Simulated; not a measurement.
Symmetry broken, then relaxed in TiSi

The calculation used an electronic-structure code, DFT PBEsol, scalar-relativistic, plane waves, PAW. The runs took a 420 eV cutoff, a Γ-centred 6×10×8 mesh and Gaussian smearing (0.15 eV). No spin polarisation. Energies are free energies at this smearing, counted from the undisturbed cell; pressure is positive in compression.

Zero of the scan (relaxed at this level; it needn't be the usual structure):

```
Ti Si
1.0
     6.45181    0.00000    0.00000
     0.00000    3.62244    0.00000
     0.00000    0.00000    4.96380
Ti Si
4 4
Direct
  0.67611 0.25000 0.37059
  0.32389 0.75000 0.62941
  0.82389 0.75000 0.87059
  0.17611 0.25000 0.12941
  0.54412 0.25000 0.85363
  0.45588 0.75000 0.14637
  0.95588 0.75000 0.35363
  0.04412 0.25000 0.64637
```

The atoms are displaced (Å, in the unstrained cell):

| atom | ux | uy | uz |
| --- | --- | --- | --- |
| Ti1 | 0.012 | -0.011 | 0.012 |
| Ti2 | 0.012 | -0.011 | 0.012 |
| Ti3 | 0.012 | -0.011 | 0.012 |
| Ti4 | 0.012 | -0.011 | 0.012 |
| Si5 | -0.012 | 0.011 | -0.012 |
| Si6 | -0.012 | 0.011 | -0.012 |
| Si7 | -0.012 | 0.011 | -0.012 |
| Si8 | -0.012 | 0.011 | -0.012 |

Cell and atoms are then relaxed.

Does the relaxation return to the undisturbed structure?

Yes (up to a choice of domain or origin): same space group and volume, and an energy 0.0 meV/atom from it. The disturbance itself cost 3.8 meV/atom. The final space group reads Pnma (tolerance 0.05 Å) and the volume changes by 0.00 %.

Final structure:

```
Ti Si
1.0
     6.45383   -0.00029   -0.00001
    -0.00016    3.62105   -0.00008
     0.00000   -0.00010    4.96413
Ti Si
4 4
Cartesian
  4.3638 0.9050 1.8399
  2.0900 2.7156 3.1242
  5.3169 2.7155 4.3220
  1.1367 0.9052 0.6421
  3.5115 0.9051 4.2373
  2.9422 2.7156 0.7267
  6.1690 2.7155 1.7552
  0.2846 0.9052 3.2088
```

The relaxation, step by step (energy from the first step; small jumps at an unchanged geometry come where the plane waves are selected anew for the new cell):

```tsv
step	ΔE (meV/atom)	largest force component (eV/Å)	pressure (GPa)
1	0.0	0.262	0.10
2	-3.7	0.044	0.13
3	-3.8	0.002	0.01
4	-3.8	0.002	0.01
```

Cost: 3 runs of about 13 core-minutes in all, on Arm Neoverse V1 (shared hosts).